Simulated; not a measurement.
# KHO: the band gap up the ladder of functionals

One table from this session's results is given with a row withheld; the runs are named, their logs left out.

Code: an electronic-structure code. PAW datasets, plane waves. The values are computed, spin-unpolarised, and not measurements.

### Starting point

The cell was relaxed beforehand with r2SCAN.

Space group P2_1 (No. 4), monoclinic; conventional cell a = 3.922 Å, b = 3.964 Å, c = 5.589 Å, β = 110.4°, 13.57 Å³ an atom. Around K lie 5 O at 2.67–2.87 Å and 4 H at 2.67–2.74 Å; around H lie 1 O at 0.97 Å; around O lie 1 H at 0.97 Å.

As a file:

```cif
data_structure
_symmetry_space_group_name_H-M 'P 1'
_symmetry_Int_Tables_number 1
_cell_length_a 3.9216
_cell_length_b 3.9645
_cell_length_c 5.5890
_cell_angle_alpha 90.000
_cell_angle_beta 110.409
_cell_angle_gamma 90.000
_cell_volume 81.44
loop_
_atom_site_label
_atom_site_type_symbol
_atom_site_fract_x
_atom_site_fract_y
_atom_site_fract_z
_atom_site_occupancy
K1 K 0.14015 0.23885 0.27933 1
K2 K 0.85985 0.73885 0.72067 1
H1 H 0.46537 0.10241 0.93149 1
H2 H 0.53463 0.60241 0.06851 1
O1 O 0.39272 0.25932 0.78877 1
O2 O 0.60728 0.75932 0.21123 1
```

Set-up of the first run:

File input.yaml:

```yaml
crystal:
  lattice:
    - [3.9215318513, 0.0, -0.0227182181]
    - [0.0, 3.9644643387, 0.0]
    - [-1.9186094096, 0.0, 5.2493422998]
  atoms:
    - { symbol: K, position: [0.1401543343, 0.2388498476, 0.279326346] }
    - { symbol: K, position: [0.8598456657, 0.7388498476, 0.720673654] }
    - { symbol: H, position: [0.4653679845, 0.1024064213, 0.931488591] }
    - { symbol: H, position: [0.5346320155, 0.6024064213, 0.068511409] }
    - { symbol: O, position: [0.3927198045, 0.259321731, 0.7887682442] }
    - { symbol: O, position: [0.6072801955, 0.759321731, 0.2112317558] }
kpoints:
  mp_grid: { grid: [8, 6, 6] }
  band_path:
    path:
      - [0.0, 0.0, 0.0]
      - [7.740542638354e-34, 0.5, 1.3231922809e-17]
      - [-1.396085514184e-19, 0.5, 0.5]
      - [-1.396085514184e-19, -7.781159617844e-34, 0.5]
      - [0.0, 0.0, 0.0]
      - [-0.5, -8.885310725878e-18, 0.5]
      - [-0.5, 0.5, 0.5]
      - [7.740542638354e-34, 0.5, 1.3231922809e-17]
      - [-0.5, 0.5, 2.513900934182e-16]
      - [-0.5, -8.885310725878e-18, 2.513900934182e-16]
      - [0.0, 0.0, 0.0]
    npoints: 10
hamiltonian:
  xc: pbe
scf:
  occupations: { method: fermi_dirac, width: 0.02 }
  n_extra_bands: 5
output:
  forces: true
  stress: true
  eigenvalues: true
  write_density: true
  write_potential: true
  elf: true
  volumetric_format: npy
```

On the command line:

```console
$ dft run input.yaml --threads 4 --pin off --max-ram 5529MiB --backend cpu --events-out ev --progress --plain --runs-dir out
```

Steps of the session up to this table: Band structure with PBE; Single point with r2SCAN; HSE06 at the same geometry; PBE0 at the same geometry; LDA at the same geometry; DDH-PBE0; Single point with r2SCAN0.

One of the session's tables, all rows but one given; the rest of the session is left out.

```
   level  gap (eV)
     PBE      3.96
  r2SCAN      4.57
   HSE06         ?
    PBE0      6.36
     LDA      3.66
DDH-PBE0      7.88
 r2SCAN0      6.72
```

**Question.** Estimate the row for HSE06.

The run gave: gap (eV): 5.61. In the column «gap (eV)» it lies between r2SCAN (4.57) and PBE0 (6.36).

Meshes: PBE 8×6×6, r2SCAN 8×6×6, HSE06 4×4×4, PBE0 4×4×4, LDA 8×6×6, DDH-PBE0 4×4×4, r2SCAN0 4×4×4

What this shows: The gap runs from 3.66 eV (LDA) to 7.88 eV (DDH-PBE0). Against HSE06, PBE is short by 1.65 eV, at 71 % of it, and r2SCAN 81 %. PBE0 lies 0.75 eV above HSE06, which differs from it by screening the long-range exchange.

Caveats from the session: Warnings in the runs' records: stress scf threshold loose, stress exchange threshold loose.

Run times: 7 timed runs behind this (inputs of 6 atoms) took 10 s to 2.3 min of wall time each (median 90 s), on 4 threads of Arm Neoverse N1. For example: LDA single point, 10 s; PBE band structure, 14 s; r2SCAN single point, 23 s; PBE0 single point, 90 s; HSE06 single point, 90 s; r2SCAN0 single point, 2.3 min. This isn't a like-for-like benchmark. The hosts were shared, so the times are rough. The program was a development build.
